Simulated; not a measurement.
Input of a run:

The input input.yaml:

```yaml
crystal:
  lattice:
    - [0.0, 2.8304, 2.8304]
    - [2.8304, 0.0, 2.8304]
    - [2.8304, 2.8304, 0.0]
  atoms:
    - { symbol: As, position: [0.75, 0.75, 0.75] }
    - { symbol: Al, position: [0.0, 0.0, 0.0] }
hamiltonian:
  xc: r2scan
  pseudopotentials: { kind: paw_fr }
magnetization:
  noncollinear: true
  spin_orbit: true
kpoints:
  mp_grid: { grid: [6, 6, 6] }
  band_path:
    path:
      - [[0.0, 0.0, 0.0], [0.5, 0.0, 0.5], [0.5, 0.25, 0.75], [0.375, 0.375, 0.75], [0.0, 0.0, 0.0], [0.5, 0.5, 0.5], [0.625, 0.25, 0.625], [0.5, 0.25, 0.75], [0.5, 0.5, 0.5], [0.375, 0.375, 0.75]]
      - [[0.625, 0.25, 0.625], [0.5, 0.0, 0.5]]
    npoints: 14
scf:
  occupations: { method: fermi_dirac, width: 0.05 }
  n_extra_bands: 6
output:
  forces: true
  stress: true
  eigenvalues: true
  fatbands: true
```

Potentials or basis: built-in PAW.

Run with:

```bash
$ dft run input.yaml --threads 2 --pin off --max-ram 5632MiB --backend cpu --events-out ev --progress --plain --runs-dir out
```

Problem. Estimate the band gap along the path.

Solution. 1.70 eV, indirect (least direct gap 2.61 eV).

Problem. Predict the band gap on the k mesh.

Solution. 1.70 eV, indirect (least direct gap 2.61 eV).

Problem. Estimate the pressure.

Solution. 0.7 GPa.

Levels at the corners of the path, in eV from the valence-band top:
| point | band 16 | band 17 | band 18 | band 19 | band 20 | band 21 |
| --- | --- | --- | --- | --- | --- | --- |
| Γ | 0.00 | 0.00 | 0.00 | 2.61 | 2.61 | 4.61 |
| X | -2.40 | -2.28 | -2.28 | 1.70 | 1.70 | 2.60 |
| W | -3.31 | -2.97 | -2.97 | 4.63 | 4.63 | 6.04 |
| K | -3.55 | -1.95 | -1.95 | 2.53 | 2.54 | 5.32 |
| Γ | 0.00 | 0.00 | 0.00 | 2.61 | 2.61 | 4.61 |
| L | -1.04 | -0.86 | -0.86 | 2.56 | 2.56 | 5.01 |
| U | -3.55 | -1.95 | -1.95 | 2.53 | 2.54 | 5.32 |
| W | -3.31 | -2.97 | -2.97 | 4.63 | 4.63 | 6.04 |
| L | -1.04 | -0.86 | -0.86 | 2.56 | 2.56 | 5.01 |
| K | -3.55 | -1.95 | -1.95 | 2.53 | 2.54 | 5.32 |
| U | -3.55 | -1.95 | -1.95 | 2.53 | 2.54 | 5.32 |
| X | -2.40 | -2.28 | -2.28 | 1.70 | 1.70 | 2.60 |

Caveat: the PAW data sets come from PBE, with cores solved anew for the run's functional, which leaves a small shift of forces and pressure. r2SCAN opens gaps a little over a GGA but as a rule still falls short of measured ones.

Timing: the r2SCAN band structure with spin-orbit coupling behind this (2 atoms in its input) took 45 s on 2 threads of Intel Xeon at 2.5 GHz (Skylake/Cascade Lake), with a peak memory of 0.57 GiB. The host was shared with other jobs. The program was a development build.
